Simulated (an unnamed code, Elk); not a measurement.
# SnTe: energy against volume and a worked fit

It takes space group F-43m (No. 216, cubic). The conventional cell has a = 7.222 Å, b = 7.222 Å, c = 7.222 Å, α = 90.00°, β = 90.00°, γ = 90.00°. Te (site symmetry -43m) has 4 Sn at 3.13 Å as nearest neighbours. Sn (site symmetry -43m) has 4 Te at 3.13 Å as nearest neighbours.

Measurements of this composition are mostly on another form, of space group No. 225.

The cell was scaled at fixed shape and fractions and run with Elk, all-electron APW+lo, large basis; PBEsol, k mesh 7 × 7 × 7 on the cell of 2 atoms, fermi-dirac occupations of 0.05 eV, no spin polarisation, no spin-orbit coupling. Energies are those that the program minimises, any entropy of the smearing included.

```csv
V (Å³/atom),energy over the lowest row (meV/atom)
44.2653,0.00
45.2071,1.00
46.1489,?
47.0907,11.75
48.0325,21.16
48.9743,32.75
49.9161,46.40
```

Fit the third-order Birch-Murnaghan form, give V0, B0 and B′, and predict the energy left open.

With y = (V0/V)^(2/3), E = E0 + (9 V0 B0/16) [(y - 1)³ B′ + (y - 1)² (6 - 4y)]. Least squares through the rows shown give V0 = 44.4577 Å³/atom, E0 = -0.06 meV, B0 = 26.68 GPa (1 eV/Å³ = 160.218 GPa) and B′ = 3.72, with a largest miss of 0.05 meV. At V = 46.1489 the form with these constants gives 4.99 meV; the run gave 5.02 meV an atom. Other set-ups at this level, from all their volumes (Å³/atom, GPa): unnamed code, all-electron LAPW, scalar-relativistic: V0 44.444, B0 26.54.

The minimum lies at 44.4577 Å³/atom, below the volume of the listed cell, so this functional favours shorter Sn-Te bonds than that geometry has. The energy rises on expansion as bonding overlap is lost, and the modest bulk modulus of 26.68 GPa suits an open zincblende framework of long, weak bonds. Sn(II) keeps its 5s pair, giving the compound two valence electrons per formula unit more than a tetrahedral octet semiconductor. The extra pair probably weakens the framework by occupying states with antibonding character, whereas rocksalt SnTe bonds mainly through p orbitals.

The close agreement with the second all-electron set-up supports the numerical treatment of V0 and B0, not the accuracy of the functional. The omitted point tests interpolation only. With just one row on the compressed side of the minimum, B′ is less secure than the small residuals suggest. A smooth minimum under uniform scaling does not show that the structure would resist shear or internal displacements.

Wall times with 2 atoms in the input: PBEsol equation of state in the unnamed code, 97 s on one thread, on Arm Neoverse V2. The hosts were shared, and the unnamed code was a development build.
